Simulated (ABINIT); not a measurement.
# InAs (F-43m) in ABINIT: further runs

The runs below take InAs through equation of state, band structure, with rPW86PBE, SCAN, OLYP.

All numbers are computed with ABINIT 10.8.3 (patched build); they aren't measurements. Logs are shortened: lines on timing, memory, paths and dates and some standing lists are left out, and cuts for length are marked. The log counts tension as positive stress, the text compression.

**What was measured.**

From a printed reference work, data compilation, for a bulk crystal of InAs at 4.2 K: band gap 0.418 eV (direct).

The results are compared with them further down.

## (1) The structure

It takes space group F-43m (No. 216, cubic). The conventional cell has a = 6.036 Å, b = 6.036 Å, c = 6.036 Å, α = 90.00°, β = 90.00°, γ = 90.00°. In (site symmetry -43m) is surrounded by 4 As at 2.61 Å. As (site symmetry -43m) is surrounded by 4 In at 2.61 Å.

## (2) Equation of state, rPW86PBE

Input file run.abi:

```
# Datasets: one volume each
ndtset 7
getwfk -1
scalecart1 3*0.9795861087
scalecart2 3*0.9864848297
scalecart3 3*0.9932883884
scalecart4 3*1.0000000000
scalecart5 3*1.0066227096
scalecart6 3*1.0131594038
scalecart7 3*1.0196128224

# Pseudopotentials
pp_dirpath "./"
pseudos "In.GGA_PBE-JTH_sp.xml, As.GGA_PBE-JTH_sp.xml"

# Structure
acell 8.0655335175 8.0655335175 8.0655335175
rprim
     0.0000000000     0.7071067812     0.7071067812
     0.7071067812     0.0000000000     0.7071067812
     0.7071067812     0.7071067812     0.0000000000
ntypat 2
znucl 49 33
natom 2
typat 1 2
xred
     0.0000000000     0.0000000000     0.0000000000
     0.7500000000     0.7500000000     0.7500000000

# Plane-wave basis
ecut 15.0
pawecutdg 30.0

# k points
kptopt 1
ngkpt 8 8 8
nshiftk 1
shiftk 0.0 0.0 0.0

# Exchange and correlation
ixc -144130

# Bands and occupations
nband 8
occopt 3
tsmear 0.05 eV

# SCF cycle
nstep 100
tolvrs 1.0e-9

# Output
iomode 3
prtwf 1
prtden 0
prteig 0
prtebands 0
```

Potentials or basis: JTH PAW PBE v2.0 sp.

The run is started by

```sh
abinit run.abi > log 2>&1
```

run.abo:

```text
.Version 10.8.3 of ABINIT
 DATASET    1 : space group F-4 3 m (#216); Bravais cF (face-center cubic)
================================================================================
 Values of the parameters that define the memory need for DATASET  1.
     intxc =       0    ionmov =       0      iscf =      17    lmnmax =      13
     lnmax =       5     mgfft =      30  mpssoang =       3    mqgrid =    3001
     natom =       2  nloc_mem =       2    nspden =       1   nspinor =       1
    nsppol =       1      nsym =      24    n1xccc =       1    ntypat =       2
    occopt =       3   xclevel =       2
       mpw =         982          nfft =       27000          nkpt =          29
 PAW method is used; the additional fine FFT grid is defined by:
   mgfftf=        40    nfftf =     64000
================================================================================
================================================================================
[... 71 lines left out ...]
 DATASET    7 : space group F-4 3 m (#216); Bravais cF (face-center cubic)
================================================================================
 Values of the parameters that define the memory need for DATASET  7.
     intxc =       0    ionmov =       0      iscf =      17    lmnmax =      13
     lnmax =       5     mgfft =      30  mpssoang =       3    mqgrid =    3001
     natom =       2  nloc_mem =       2    nspden =       1   nspinor =       1
    nsppol =       1      nsym =      24    n1xccc =       1    ntypat =       2
    occopt =       3   xclevel =       2
       mpw =        1101          nfft =       27000          nkpt =          29
 PAW method is used; the additional fine FFT grid is defined by:
   mgfftf=        45    nfftf =     91125
================================================================================
================================================================================

--------------------------------------------------------------------------------
------------- Echo of variables that govern the present computation ------------
--------------------------------------------------------------------------------
 -outvars: echo values of preprocessed input variables --------
            acell      8.0655335175E+00  8.0655335175E+00  8.0655335175E+00 Bohr
              amu      1.14820000E+02  7.49215900E+01
             ecut      1.50000000E+01 Hartree
           getwfk          -1
              ixc     -144130
           jdtset        1    2    3    4    5    6    7
         kptrlatt        8    0    0      0    8    0      0    0    8
          kptrlen1     6.32070767E+01
          kptrlen2     6.36522117E+01
          kptrlen3     6.40912063E+01
          kptrlen4     6.45242681E+01
          kptrlen5     6.49515936E+01
          kptrlen6     6.53733690E+01
          kptrlen7     6.57897712E+01
            natom           2
            nband           8
           ndtset           7
            ngfft          30      30      30
          ngfftdg1         40      40      40
          ngfftdg2         40      40      40
          ngfftdg3         40      40      40
          ngfftdg4         40      40      40
          ngfftdg5         45      45      45
          ngfftdg6         45      45      45
          ngfftdg7         45      45      45
             nkpt          29
            nstep         100
             nsym          24
           ntypat           2
           occopt           3
        pawecutdg      3.00000000E+01 Hartree
         pawxcdev           0
           prtden           0
        prtebands           0
           prteig           0
            rprim1     0.0000000000E+00  6.9267198023E-01  6.9267198023E-01
                       6.9267198023E-01  0.0000000000E+00  6.9267198023E-01
                       6.9267198023E-01  6.9267198023E-01  0.0000000000E+00
            rprim2     0.0000000000E+00  6.9755011263E-01  6.9755011263E-01
                       6.9755011263E-01  0.0000000000E+00  6.9755011263E-01
                       6.9755011263E-01  6.9755011263E-01  0.0000000000E+00
            rprim3     0.0000000000E+00  7.0236095512E-01  7.0236095512E-01
                       7.0236095512E-01  0.0000000000E+00  7.0236095512E-01
                       7.0236095512E-01  7.0236095512E-01  0.0000000000E+00
            rprim4     0.0000000000E+00  7.0710678120E-01  7.0710678120E-01
                       7.0710678120E-01  0.0000000000E+00  7.0710678120E-01
                       7.0710678120E-01  7.0710678120E-01  0.0000000000E+00
            rprim5     0.0000000000E+00  7.1178974407E-01  7.1178974407E-01
                       7.1178974407E-01  0.0000000000E+00  7.1178974407E-01
                       7.1178974407E-01  7.1178974407E-01  0.0000000000E+00
            rprim6     0.0000000000E+00  7.1641188486E-01  7.1641188486E-01
                       7.1641188486E-01  0.0000000000E+00  7.1641188486E-01
                       7.1641188486E-01  7.1641188486E-01  0.0000000000E+00
            rprim7     0.0000000000E+00  7.2097514092E-01  7.2097514092E-01
                       7.2097514092E-01  0.0000000000E+00  7.2097514092E-01
                       7.2097514092E-01  7.2097514092E-01  0.0000000000E+00
          spgroup         216
           tolvrs      1.00000000E-09
           tsmear      1.83746611E-03 Hartree
            typat      1  2
           useylm           1
           xangst1     0.0000000000E+00  0.0000000000E+00  0.0000000000E+00
                       4.4345863112E+00  4.4345863112E+00  4.4345863112E+00
           xangst2     0.0000000000E+00  0.0000000000E+00  0.0000000000E+00
                       4.4658168211E+00  4.4658168211E+00  4.4658168211E+00
           xangst3     0.0000000000E+00  0.0000000000E+00  0.0000000000E+00
                       4.4966165313E+00  4.4966165313E+00  4.4966165313E+00
           xangst4     0.0000000000E+00  0.0000000000E+00  0.0000000000E+00
                       4.5269999970E+00  4.5269999970E+00  4.5269999970E+00
           xangst5     0.0000000000E+00  0.0000000000E+00  0.0000000000E+00
                       4.5569810033E+00  4.5569810033E+00  4.5569810033E+00
           xangst6     0.0000000000E+00  0.0000000000E+00  0.0000000000E+00
                       4.5865726180E+00  4.5865726180E+00  4.5865726180E+00
           xangst7     0.0000000000E+00  0.0000000000E+00  0.0000000000E+00
                       4.6157872440E+00  4.6157872440E+00  4.6157872440E+00
            xcart1     0.0000000000E+00  0.0000000000E+00  0.0000000000E+00
                       8.3801536098E+00  8.3801536098E+00  8.3801536098E+00
            xcart2     0.0000000000E+00  0.0000000000E+00  0.0000000000E+00
                       8.4391707204E+00  8.4391707204E+00  8.4391707204E+00
            xcart3     0.0000000000E+00  0.0000000000E+00  0.0000000000E+00
                       8.4973737374E+00  8.4973737374E+00  8.4973737374E+00
            xcart4     0.0000000000E+00  0.0000000000E+00  0.0000000000E+00
                       8.5547901663E+00  8.5547901663E+00  8.5547901663E+00
            xcart5     0.0000000000E+00  0.0000000000E+00  0.0000000000E+00
                       8.6114460573E+00  8.6114460573E+00  8.6114460573E+00
            xcart6     0.0000000000E+00  0.0000000000E+00  0.0000000000E+00
                       8.6673661046E+00  8.6673661046E+00  8.6673661046E+00
            xcart7     0.0000000000E+00  0.0000000000E+00  0.0000000000E+00
                       8.7225737465E+00  8.7225737465E+00  8.7225737465E+00
             xred      0.0000000000E+00  0.0000000000E+00  0.0000000000E+00
                       7.5000000000E-01  7.5000000000E-01  7.5000000000E-01
            znucl       49.00000   33.00000

================================================================================

 chkinp: Checking input parameters for consistency, jdtset=   1.

 chkinp: Checking input parameters for consistency, jdtset=   2.

 chkinp: Checking input parameters for consistency, jdtset=   3.

 chkinp: Checking input parameters for consistency, jdtset=   4.
[... 27 lines left out ...]
 getcut: wavevector=  0.0000  0.0000  0.0000  ngfft=  30  30  30
         ecut(hartree)=     15.000   => boxcut(ratio)=   2.18030

 Fine grid specifications (used for densities):

 getcut: wavevector=  0.0000  0.0000  0.0000  ngfft=  40  40  40
         ecut(hartree)=     30.000   => boxcut(ratio)=   2.05333

--- Pseudopotential description ------------------------------------------------
- pspini: atom type   1  psp file is ./In.GGA_PBE-JTH_sp.xml
 Pseudopotential format is: paw10
 basis_size (lnmax)=  5 (lmn_size= 13), orbitals=   0   0   1   1   2
 Spheres core radius: rc_sph= 2.90115454
 Shapefunction is SIN type: shapef(r)=[sin(pi*r/rshp)/(pi*r/rshp)]**2
 Radius for shape functions =  2.20905649
 Compensation charge density is not taken into account in XC energy/potential

- pspini: atom type   2  psp file is ./As.GGA_PBE-JTH_sp.xml
 Pseudopotential format is: paw10
 basis_size (lnmax)=  4 (lmn_size=  8), orbitals=   0   0   1   1
 Spheres core radius: rc_sph= 2.10391912
 Shapefunction is BESSEL type: shapef(r,l)=aa(1,l)*jl(q(1,l)*r)+aa(2,l)*jl(q(2,l)*r)
 Radius for shape functions =  1.80731519
 Compensation charge density is not taken into account in XC energy/potential

   5.19400645E+02                                ecore*ucvol(ha*bohr**3)
--------------------------------------------------------------------------------

[... 7 lines left out ...]

     iter   Etot(hartree)      deltaE(h)  residm     nres2
 ETOT  1  -8.5236532980908    -8.524E+00 4.036E-02 1.383E+00
 ETOT  2  -8.5495347252362    -2.588E-02 4.005E-03 1.685E-01
 ETOT  3  -8.5485116555303     1.023E-03 1.817E-04 1.528E-02
 ETOT  4  -8.5485296218651    -1.797E-05 1.827E-04 9.590E-04
 ETOT  5  -8.5485330217043    -3.400E-06 2.784E-05 8.486E-05
 ETOT  6  -8.5485327498191     2.719E-07 2.591E-05 1.067E-05
 ETOT  7  -8.5485327965059    -4.669E-08 3.738E-06 2.555E-07
 ETOT  8  -8.5485327964299     7.597E-11 8.448E-06 6.565E-09
 ETOT  9  -8.5485327963546     7.534E-11 6.926E-07 1.311E-09
 ETOT 10  -8.5485327963582    -3.578E-12 3.969E-06 1.941E-10
[... 1172 lines left out ...]
 Cartesian components of stress tensor (hartree/bohr^3)
  sigma(1 1)= -1.41718325E-04  sigma(3 2)=  0.00000000E+00
  sigma(2 2)= -1.41718325E-04  sigma(3 1)=  0.00000000E+00
  sigma(3 3)= -1.41718325E-04  sigma(2 1)=  0.00000000E+00

-Cartesian components of stress tensor (GPa)         [Pressure=  4.1695E+00 GPa]
- sigma(1 1)= -4.16949707E+00  sigma(3 2)=  0.00000000E+00
- sigma(2 2)= -4.16949707E+00  sigma(3 1)=  0.00000000E+00
- sigma(3 3)= -4.16949707E+00  sigma(2 1)=  0.00000000E+00

== END DATASET(S) ==============================================================
================================================================================

 -outvars: echo values of variables after computation  --------
            acell      8.0655335175E+00  8.0655335175E+00  8.0655335175E+00 Bohr
           etotal1    -8.5485327964E+00
           etotal2    -8.5518104032E+00
           etotal3    -8.5546028237E+00
           etotal4    -8.5569288916E+00
           etotal5    -8.5588464740E+00
           etotal6    -8.5604004287E+00
           etotal7    -8.5616185016E+00
            fcart1    -6.0246029232E-29 -2.4098411693E-29  1.0844285262E-28
                       6.0246029232E-29  2.4098411693E-29 -1.0844285262E-28
            fcart2    -7.1789657454E-29  2.3929885818E-29  2.3929885818E-29
                       7.1789657454E-29 -2.3929885818E-29 -2.3929885818E-29
            fcart3    -2.3765977345E-29 -2.3765977345E-29  7.1297932035E-29
                       2.3765977345E-29  2.3765977345E-29 -7.1297932035E-29
            fcart4    -2.3606469336E-29 -5.9016173340E-30  2.3606469336E-29
                       2.3606469336E-29  5.9016173340E-30 -2.3606469336E-29
            fcart5     7.0353477358E-29  3.5176738679E-29 -1.1725579560E-28
                      -7.0353477358E-29 -3.5176738679E-29  1.1725579560E-28
            fcart6    -9.3199428431E-29 -4.6599714215E-29  1.8639885686E-28
                       9.3199428431E-29  4.6599714215E-29 -1.8639885686E-28
            fcart7     1.1210387715E-44  1.1576192853E-28 -1.3891431424E-28
                       0.0000000000E+00 -1.1576192853E-28  1.3891431424E-28
            rprim1     0.0000000000E+00  6.9267198023E-01  6.9267198023E-01
[... 30 lines left out ...]
           strten6    -1.8433166007E-04 -1.8433166007E-04 -1.8433166007E-04
                       0.0000000000E+00  0.0000000000E+00  0.0000000000E+00
           strten7    -1.4171832481E-04 -1.4171832481E-04 -1.4171832481E-04
                       0.0000000000E+00  0.0000000000E+00  0.0000000000E+00
           xangst1     0.0000000000E+00  0.0000000000E+00  0.0000000000E+00
                       4.4345863112E+00  4.4345863112E+00  4.4345863112E+00
           xangst2     0.0000000000E+00  0.0000000000E+00  0.0000000000E+00
                       4.4658168211E+00  4.4658168211E+00  4.4658168211E+00
           xangst3     0.0000000000E+00  0.0000000000E+00  0.0000000000E+00
                       4.4966165313E+00  4.4966165313E+00  4.4966165313E+00
           xangst4     0.0000000000E+00  0.0000000000E+00  0.0000000000E+00
                       4.5269999970E+00  4.5269999970E+00  4.5269999970E+00
           xangst5     0.0000000000E+00  0.0000000000E+00  0.0000000000E+00
                       4.5569810033E+00  4.5569810033E+00  4.5569810033E+00
           xangst6     0.0000000000E+00  0.0000000000E+00  0.0000000000E+00
                       4.5865726180E+00  4.5865726180E+00  4.5865726180E+00
           xangst7     0.0000000000E+00  0.0000000000E+00  0.0000000000E+00
                       4.6157872440E+00  4.6157872440E+00  4.6157872440E+00
             xred      0.0000000000E+00  0.0000000000E+00  0.0000000000E+00
                       7.5000000000E-01  7.5000000000E-01  7.5000000000E-01
 Calculation completed.
```

It took 61 s on 1 thread of Arm Neoverse V2, shared host; peak memory 0.14 GiB.

What came out:

```
Equilibrium volume : 31.51 Å³/atom (rough: see the caveat)
Bulk modulus       : 45 GPa (rough)
```

Energy against volume, from the lowest point:
```csv
volume (Å³/atom),energy (meV/atom)
25.840,178.04
26.389,133.45
26.939,95.45
27.489,63.81
28.039,37.72
28.588,16.57
29.138,0.00
```

Caveat: the cutoff is too short for stress, so the log's stress isn't used; pressures at fixed basis lie under the slope of the energies; the minimum lies near or beyond the end of the volumes run; the PAW data sets were made with another functional, which shifts forces and pressure a little; this set keeps more shells in the core, which shifts pressures and gaps; the atomic spheres overlap.

## (3) Band structure, SCAN

Input file run.abi:

```
# Datasets: ground state, then fixed potential
ndtset 2

# Pseudopotentials
pp_dirpath "./"
pseudos "In.GGA_PBE-JTH_sp.xml, As.GGA_PBE-JTH_sp.xml"

# Structure
acell 8.0655335175 8.0655335175 8.0655335175
rprim
     0.0000000000     0.7071067812     0.7071067812
     0.7071067812     0.0000000000     0.7071067812
     0.7071067812     0.7071067812     0.0000000000
ntypat 2
znucl 49 33
natom 2
typat 1 2
xcart
     0.0000000000     0.0000000000     0.0000000000
     8.5547901662     8.5547901662     8.5547901662

# Plane-wave basis
ecut 489.804952 eV
pawecutdg 36.0

# Exchange and correlation
ixc -263267
usekden 1
pawxcdev 0

# Bands and occupations
occopt 3
tsmear 0.05 eV

# SCF cycle
nstep 100

# Output
iomode 3
prtwf 0
prteig 0
prtebands 0
enunit 2
prtden1 1
prtkden1 1

# Dataset 1
kptopt1 1
ngkpt1 8 8 8
nshiftk1 1
shiftk1 0.0 0.0 0.0
nband1 8
tolvrs1 1.0e-8

# Dataset 2: bands along G-X-W-K-G-L-U-W-L-K
iscf2 -2
getden2 1
getkden2 1
nband2 12
nbdbuf2 2
tolwfr2 1.0e-12
kptopt2 -9
ndivsm2 6
prteig2 1
kptbounds2
     0.0000000000     0.0000000000     0.0000000000
     0.5000000000     0.0000000000     0.5000000000
     0.5000000000     0.2500000000     0.7500000000
     0.3750000000     0.3750000000     0.7500000000
     0.0000000000     0.0000000000     0.0000000000
     0.5000000000     0.5000000000     0.5000000000
     0.6250000000     0.2500000000     0.6250000000
     0.5000000000     0.2500000000     0.7500000000
     0.5000000000     0.5000000000     0.5000000000
     0.3750000000     0.3750000000     0.7500000000
```

Potentials or basis: JTH PAW PBE v2.0 sp.

The run is started by

```sh
abinit run.abi > log 2>&1
```

Wall time 1.7 min (1 thread of Arm Neoverse V2, shared host); peak memory 0.14 GiB.

It converged, with:

- Free energy: 565.3173 eV
- Band gap on the k mesh: 0.14 eV, direct

Levels at the corners of the path, in eV from the valence-band top:
| point | band 2 | band 3 | band 4 | band 5 | band 6 | band 7 |
| --- | --- | --- | --- | --- | --- | --- |
| Γ | 0.00 | 0.00 | 0.00 | 0.14 | 4.21 | 4.21 |
| X | -6.04 | -2.42 | -2.42 | 1.73 | 2.31 | 9.84 |
| W | -5.87 | -3.10 | -2.98 | 4.59 | 4.65 | 5.42 |
| K | -5.88 | -3.41 | -2.04 | 2.35 | 4.65 | 7.83 |
| Γ | 0.00 | 0.00 | 0.00 | 0.14 | 4.21 | 4.21 |
| L | -5.96 | -1.03 | -1.03 | 1.23 | 5.00 | 5.00 |
| U | -5.88 | -3.41 | -2.04 | 2.35 | 4.65 | 7.83 |
| W | -5.87 | -3.10 | -2.98 | 4.59 | 4.65 | 5.42 |
| L | -5.96 | -1.03 | -1.03 | 1.23 | 5.00 | 5.00 |
| K | -5.88 | -3.41 | -2.04 | 2.35 | 4.65 | 7.83 |

Caveat: the cutoff is too short for stress, so the log's stress isn't used; totals of a meta-GGA on PAW files have another zero than those of a GGA; the PAW data sets were made with another functional, which shifts forces and pressure a little; spin-orbit coupling is left out, which moves the levels of the heavy elements; this set keeps more shells in the core, which shifts pressures and gaps; the atomic spheres overlap.

[end of part 1 of 2]
